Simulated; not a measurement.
The cell is CdBr₂ (R-3m) from a database of computed structures; cell and atoms were relaxed with r2SCAN+rVV10. Space group R-3m (No. 166), trigonal; a = 3.980 Å, c = 37.644 Å in the conventional setting, 28.69 Å³ an atom. Cd is surrounded by 6 Br at 2.78 Å; Br is surrounded by 3 Cd at 2.78 Å.

```
CELL_PARAMETERS angstrom
1.98998 1.14891 12.54816
-1.98998 1.14891 12.54816
0.00000 -2.29783 12.54816
ATOMIC_POSITIONS crystal
Cd 0.00000 0.00000 0.00000
Cd 0.50000 0.50000 0.50000
Br 0.20829 0.20829 0.20829
Br 0.79171 0.79171 0.79171
Br 0.62504 0.62504 0.62504
Br 0.37496 0.37496 0.37496
```

The questions ask for values computed with an electronic-structure code on this geometry. (Simulation; spin polarisation is off.)

Given (8×8×8 mesh): With r2SCAN the valence top lies at k = (0.083, 0.172, 0.172) and the conduction bottom at Γ, 3.498 eV higher; the smallest vertical gap, at Γ, is 3.501 eV. Least and direct gap differ so little that the kind isn't settled.

(1) Estimate the gap with HSE06 on 4×4×4.

(2) Estimate the gap with DDH-PBE0 on 4×4×4.

(3) Estimate the gap with PBE0 on 4×4×4.

(4) Roughly how does the cost of the DDH-PBE0 run (4×4×4) compare with r2SCAN's (8×8×8)?

Results:

(1) With HSE06 the valence top lies at k = (0.083, 0.172, 0.172) and the conduction bottom at Γ, 4.06 eV higher; the smallest vertical gap, at Γ, is 4.07 eV. Least and direct gap differ so little that the kind isn't settled. The gap differs by +0.57 eV from r2SCAN's.

(2) The DDH-PBE0 gap is indirect, 4.67 eV (k = (0.083, 0.172, 0.172) to Γ), below the direct gap of 4.68 eV at Γ. Least and direct gap differ so little that the kind isn't settled. The share of exact exchange is 0.239. The gap differs by +1.17 eV from r2SCAN's.

(3) PBE0 gives an indirect gap of 4.757 eV, from k = (0.083, 0.172, 0.172) to Γ; the least direct gap is 4.763 eV at Γ. Least and direct gap differ so little that the kind isn't settled. The gap differs by +1.26 eV from r2SCAN's.

(4) About 13 times as much (17 core-minutes against 80 core-seconds, on 4 threads of Arm Neoverse V1, on a shared host).

The runs are scalar-relativistic, without spin-orbit coupling.

Where an edge lies off the special points, it is a point of the mesh or the k point where a search put PBE's edge or least direct gap, reused for the other functionals, whose own edges may lie a little apart.

Coordinates of k points refer to the reciprocal vectors of the primitive cell of the runs.

PBE's own run along the path (2.86 eV) came before the search for the edges and missed one, so it isn't listed. Run but not listed, since they were read on a mesh alone, on too coarse a mesh, or into states of the vacuum: LC-ωPBE.
